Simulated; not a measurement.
A (100) slab of HfOs (Pm-3m (No. 221)), 8 planes, outer planes Hf (top) and Os (bottom), with 8 atoms (Hf4Os4) in a surface cell of A = 10.632 Å², as cut from the bulk:

```yaml
crystal:
  lattice:
    - [3.26064, 0.00000, 0.00000]
    - [0.00000, 3.26064, 0.00000]
    - [0.00000, 0.00000, 26.41223]
  atoms:
    - { symbol: Os, position: [0.50000, 0.50000, 0.28396] }
    - { symbol: Hf, position: [0.00000, 0.00000, 0.34569] }
    - { symbol: Os, position: [0.50000, 0.50000, 0.40741] }
    - { symbol: Hf, position: [0.00000, 0.00000, 0.46914] }
    - { symbol: Os, position: [0.50000, 0.50000, 0.53086] }
    - { symbol: Hf, position: [0.00000, 0.00000, 0.59259] }
    - { symbol: Os, position: [0.50000, 0.50000, 0.65431] }
    - { symbol: Hf, position: [0.00000, 0.00000, 0.71604] }
```

Theory: DFT PBE, scalar-relativistic, plane waves, PAW. Cutoff 420 eV; k points 11×11×1 on the computed 8-atom cell (Γ-centred); Gaussian smearing, width 0.10 eV; no spin polarisation. The cell repeats along c with a dipole correction in the vacuum.

Against the same 8 atoms in the bulk, the slab as cut lies 4.775 eV higher and the relaxed slab 4.295 eV higher.

Problem. Work out the surface energy before and after relaxation.

Solution. The slab has two faces, so γ = (E_slab − N·E_bulk)/(2A), the mean of both. As cut: 4.775/(2 × 10.632) = 0.2246 eV/Å², and 1 eV/Å² = 16.02 J/m², so γ = 3.60 J/m². Relaxed: 4.295/(2 × 10.632) = 0.2020 eV/Å² = 3.24 J/m². Relaxation recovers 10 % of the cost of cutting.

Problem. What is the ideal work of this cut, per area?

Solution. Griffith's ideal work is 2γ: 7.19 J/m² if the new faces stay rigid, 6.47 J/m² if they relax. One thickness was run, 8 planes, so γ can still shift with it.

Wall-clock times, where recorded: PBE single point (2 runs, 2 to 8 atoms), 2.5 to 38 s each; PBE cell relaxation (2 atoms), 91 s; PBE relaxation (8 atoms), 4.2 min. They ran on one thread of Intel Xeon Platinum 8488C (Sapphire Rapids) or Intel Xeon at 2.5 GHz (Skylake/Cascade Lake), where recorded. Each time covers all that its run computed. Some hosts were shared with other jobs. The program was a development build.
